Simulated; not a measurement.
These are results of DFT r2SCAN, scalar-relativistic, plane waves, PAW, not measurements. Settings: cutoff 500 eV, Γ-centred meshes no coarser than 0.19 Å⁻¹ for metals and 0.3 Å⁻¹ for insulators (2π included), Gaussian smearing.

All energies are static (0 K, no zero-point motion). The comparison covers the computed candidates alone. The k mesh leaves about 4 meV/atom of noise in metals. Spin–orbit coupling is left out. The magnetic state reached may not be the lowest. Magnetic atoms first started from parallel or listed moments, and other orders weren't tried. The functional can misorder magnetic and non-magnetic phases.

Task: Which is lower for Co₃W, the Cu3Au (L1_2) or the A15 structure, and by how much?

Result: The Cu3Au (L1_2) structure, by 67 meV/atom. It takes 11.3 Å³/atom against 11.8.

Task: Which is lower for Co₃W, the Ni3Sn (D0_19) or the Cu3Au (L1_2) structure, and by how much?

Result: The Ni3Sn (D0_19) structure, by 41 meV/atom. It takes 11.4 Å³/atom against 11.3.

Task: Which is lower for Co₃W, the Ni3Sn (D0_19) or the A15 structure, and by how much?

Result: The Ni3Sn (D0_19) structure, by 108 meV/atom. It takes 11.4 Å³/atom against 11.8.

Run times: 6 of the runs behind this (r2SCAN cell relaxation) needed 47 s to 11 min of wall time each (median 3.6 min), on 1 to 4 threads of various AMD EPYC and Intel Xeon processors (where recorded). Some hosts were shared, so the times are rough. The program was a development build.
